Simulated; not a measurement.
A run of the program is set up as follows.

input.yaml

```yaml
crystal:
  lattice:
    - [2.9478741982, 0.0, 0.0]
    - [-1.4739370991, 2.5529339428, 0.0]
    - [0.0, 0.0, 13.851021]
  atoms:
    - { symbol: Zn, position: [0.653501, 0.324051, 0.156363] }
    - { symbol: Zn, position: [0.659703, 0.332484, 0.503303] }
    - { symbol: Zn, position: [0.663671, 0.32081, 0.844521] }
    - { symbol: Zn, position: [0.016649, 0.001039, 0.001378] }
    - { symbol: Mg, position: [0.013556, 0.015558, 0.328579] }
    - { symbol: Mg, position: [-0.009203, 0.007176, 0.668513] }
hamiltonian:
  xc: pbe
  pseudopotentials: { kind: paw }
kpoints:
  mp_grid: { grid: [10, 10, 2] }
scf:
  occupations: { method: fermi_dirac, width: 0.05 }
output:
  forces: true
  stress: true
  eigenvalues: true
```

Potentials or basis: built-in PAW.

Command:

```sh
$ dft run input.yaml --threads 2 --pin off --max-ram 5120MiB --backend cpu --events-out ev --progress --plain --runs-dir out
```

Q: What does it give for the pressure?

A: 0.3 GPa.

Q: What does it give for the band gap on the k mesh?

A: None (metal or under the smearing width).

Q: Predict the largest force.

A: 0.315 eV/Å.

Stress tensor (GPa, compression positive):
```
 0.90 -0.03  0.01
-0.03  0.77 -0.01
 0.01 -0.01 -0.87
```

The PBE single point behind this (6 atoms in its input) took 43 s of wall time on 2 threads of Intel Xeon at 2.5 GHz (Skylake/Cascade Lake), with a peak memory of 0.58 GiB. The host was shared with other jobs. The program was a development build.
